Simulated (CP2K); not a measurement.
ScBi:

```
Bi Sc
1.0
     4.25975    0.00000    0.00000
     2.12987    3.68905    0.00000
     2.12987    1.22968    3.47807
Bi Sc
1 1
Direct
  0.00000 0.00000 0.00000
  0.50000 0.50000 0.50000
```

The cell comes from a database or a generator and needn't be the stable form of this composition.

Base run:

```yaml
Program: CP2K 2026.2
Functional: vdW-DF2
Potentials_or_basis: POTENTIAL_UZH Bi GTH-PBE-q5, Sc GTH-PBE-q11; TZVP-MOLOPT-PBE-GTH basis
Density_cutoff: 9184 eV
k_mesh: 8 × 8 × 8
Occupations: fermi-dirac, width 0.05 eV
Spin: no spin polarisation
```

Its results: band gap on the k mesh none (metal or under the smearing width); pressure 4.2 GPa.

Task: After a change of settings the same cell gave: band gap on the k mesh none (metal or under the smearing width); pressure 1.1 GPa. Which change was it?
A. functional from vdW-DF2 to r2SCAN
B. functional from vdW-DF2 to LDA
C. functional from vdW-DF2 to PBEsol

Result: A.

Caveats: the potentials were made for another functional, which shifts forces and pressure; spin-orbit coupling is left out, which moves the levels of the heavy elements; the basis of atomic orbitals isn't converged, which shifts pressures, moduli and gaps.

Runs at the PBE level aren't shown here.

Time and hardware: 6 timed runs behind this (inputs of 2 atoms) took 61 s to 2.9 min of wall time each (median 79 s), on one thread of Arm Neoverse V1. Of these: LDA band structure, 61 s; PBEsol band structure, 63 s; vdW-DF2 single point, 79 s; r2SCAN band structure, 2.9 min. The times give a sense of scale, and aren't a controlled comparison. The hosts were shared, so the times are rough.
